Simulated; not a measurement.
# LaGa15P16: the cost of one run

Program: an electronic-structure code. Level of theory: DFT PBEsol, scalar-relativistic, plane waves, PAW. These are calculated values, not measurements.

3 further runs of the same task are left out: 3 set aside as unsound or not needed.

### 1 The system as given

The cell holds 32 atoms (Ga15LaP16): a = 9.420 Å, b = 9.420 Å, c = 9.420 Å, α = 109.47°, β = 109.47°, γ = 109.47°.

The coordinates of this cell stand in the input of its own run.

The host was relaxed before at PBEsol: a = 5.438 Å, b = 5.438 Å, c = 5.438 Å, α = 90.00°, β = 90.00°, γ = 90.00° (conventional cell), 20.106 Å³/atom.

Places, in fractions of the supercell: La in place of Ga at (0.250, 0.250, 0.500). The start keeps the symmetry of the ideal site.

Earlier runs gave the host's free energy in this supercell, -71744.884 eV, its gap, 1.45 eV.

### 2 Charge 0, atoms relaxed

Contents of input.yaml:

```yaml
crystal:
  lattice:
    - [5.4384489087, -5.4384489087, 5.4384489087]
    - [-5.4384489087, 5.4384489087, 5.4384489087]
    - [-5.4384489087, -5.4384489087, -5.4384489087]
  atoms:
    - { symbol: La, position: [0.25, 0.25, 0.5] }
    - { symbol: Ga, position: [0.5, 0.25, 0.25] }
    - { symbol: Ga, position: [0.75, 0.25, 0.0] }
    - { symbol: Ga, position: [0.0, 0.5, 0.5] }
    - { symbol: Ga, position: [0.25, 0.5, 0.25] }
    - { symbol: Ga, position: [0.0, 0.25, 0.75] }
    - { symbol: Ga, position: [0.75, 0.75, 0.5] }
    - { symbol: Ga, position: [0.5, 0.5, 0.0] }
    - { symbol: Ga, position: [0.75, 0.5, 0.75] }
    - { symbol: Ga, position: [0.0, 0.75, 0.25] }
    - { symbol: Ga, position: [0.5, 0.0, 0.5] }
    - { symbol: Ga, position: [0.25, 0.75, 0.0] }
    - { symbol: Ga, position: [0.75, 0.0, 0.25] }
    - { symbol: Ga, position: [0.5, 0.75, 0.75] }
    - { symbol: Ga, position: [0.0, 0.0, 0.0] }
    - { symbol: Ga, position: [0.25, 0.0, 0.75] }
    - { symbol: P, position: [0.25, 0.0, 0.5] }
    - { symbol: P, position: [0.5, 0.0, 0.25] }
    - { symbol: P, position: [0.75, 0.0, 0.0] }
    - { symbol: P, position: [0.0, 0.25, 0.5] }
    - { symbol: P, position: [0.25, 0.25, 0.25] }
    - { symbol: P, position: [0.0, 0.0, 0.75] }
    - { symbol: P, position: [0.75, 0.5, 0.5] }
    - { symbol: P, position: [0.5, 0.25, 0.0] }
    - { symbol: P, position: [0.75, 0.25, 0.75] }
    - { symbol: P, position: [0.0, 0.5, 0.25] }
    - { symbol: P, position: [0.5, 0.75, 0.5] }
    - { symbol: P, position: [0.25, 0.5, 0.0] }
    - { symbol: P, position: [0.75, 0.75, 0.25] }
    - { symbol: P, position: [0.5, 0.5, 0.75] }
    - { symbol: P, position: [0.0, 0.75, 0.0] }
    - { symbol: P, position: [0.25, 0.75, 0.75] }
  host:
    lattice:
      - [0.0, 2.7192244544, 2.7192244544]
      - [2.7192244544, 0.0, 2.7192244544]
      - [2.7192244544, 2.7192244544, 0.0]
    atoms:
      - { symbol: Ga, position: [0.0, 0.0, 0.0] }
      - { symbol: P, position: [0.25, 0.25, 0.25] }
basis:
  ecutwfc: 420
  xc_grid: 2
kpoints:
  mp_grid: { grid: [2, 2, 2], shift: [0.5, 0.5, 0.5] }
hamiltonian:
  xc: pbesol
scf:
  occupations: { method: gaussian, width: 0.02 }
output:
  forces: true
  stress: false
  eigenvalues: true
  charged_corrections: { defect_position: [0.25, 0.25, 0.5] }
  write_density: true
  write_potential: true
  elf: true
  volumetric_format: npy
relax:
  adjacent_minimum: "off"
  f_tol: 0.03
  max_steps: 40
```

Run with:

```
dft run input.yaml --threads 8 --pin off --max-ram 16384MiB --backend cpu --events-out ev --progress --plain --runs-dir out
```

**Question.** How long does this run take on 8 threads of Arm Neoverse V1, shared host, and how much memory does it need?

About 42 s, with a peak of 1.5 GiB.
